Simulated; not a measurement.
Crystal: YMnO3.

```
CELL_PARAMETERS angstrom
3.63011 0.00000 0.00000
-1.81506 3.14377 0.00000
0.00000 0.00000 11.35350
ATOMIC_POSITIONS crystal
Y 0.00000 0.00000 0.50000
Y 0.00000 0.00000 0.00000
Mn 0.66667 0.33333 0.75000
Mn 0.33333 0.66667 0.25000
O 0.66667 0.33333 0.91293
O 0.33333 0.66667 0.41293
O 0.66667 0.33333 0.58707
O 0.33333 0.66667 0.08707
O 0.00000 0.00000 0.75000
O 0.00000 0.00000 0.25000
```

Measurements of this composition are mostly on another form, of space group No. 185.

```yaml
Program: an electronic-structure code
Task: relaxation of cell and atoms
Functional: PBEsol
Potentials_or_basis: built-in PAW
Cutoff: "420 eV (not typed: the program's choice for these potentials)"
k_mesh: 8 × 8 × 3
Occupations: fermi-dirac, width 0.05 eV
Spin: collinear spin, ferromagnetic start
Starting_moments: "[0.0, 0.0, 4.0, 4.0, 0.0, 0.0, 0.0, 0.0, 0.0, 0.0] μB"
```

At the start: volume 12.96 Å³/atom.

**Question.** How do energy, volume and symmetry change on relaxing?

**Answer.** It ends after 9 steps and the volume is 12.28 Å³/atom (-5.2 %); space group P6_3/mmc (No. 194, to 0.05 Å); moment 8.00 μB per cell.

The path:
```tsv
step	energy change (eV)	largest force (eV/Å)	volume (Å³)
1	0.0000	0.6708	129.57
2	-0.1676	0.5705	120.70
3	-0.2333	0.0592	123.21
4	-0.2369	0.0568	123.04
5	-0.2368	0.0563	123.16
6	-0.2379	0.0001	122.98
7	-0.2191	0.0002	122.98
8	-0.2200	0.0003	122.79
9	-0.2193	0.0003	122.79
```

Final structure:
```
Y Mn O
1.0
     3.56310    0.00000    0.00000
    -1.78155    3.08574    0.00000
     0.00000    0.00000   11.16757
Y Mn O
2 2 6
Direct
  0.00000 0.00000 0.50000
  0.00000 0.00000 0.00000
  0.66667 0.33333 0.75000
  0.33333 0.66667 0.25000
  0.66667 0.33333 0.91571
  0.33333 0.66667 0.41571
  0.66667 0.33333 0.58429
  0.33333 0.66667 0.08429
  0.00000 0.00000 0.75000
  0.00000 0.00000 0.25000
```

Caveat: the plane-wave basis is chosen anew once the cell has moved, so the energies of steps on either side of that aren't comparable; the pressure holds a Pulay correction of +0.6 GPa for the finite cutoff; only a ferromagnetic start was run, and an antiferromagnetic order may lie lower in energy; the PAW data sets come from PBE, with cores solved anew for the run's functional, which leaves a small shift of forces and pressure.

The PBEsol cell relaxation behind this (10 atoms in its input) took 43 s on 4 threads of AMD EPYC 7R13 (Zen 3), with a peak memory of 0.74 GiB. Launch command: `dft run input.yaml --threads 4 --pin off --max-ram 11264MiB --backend cpu --events-out ev --progress --plain --runs-dir out`. The host was shared, so the time is rough. The program was a development build.
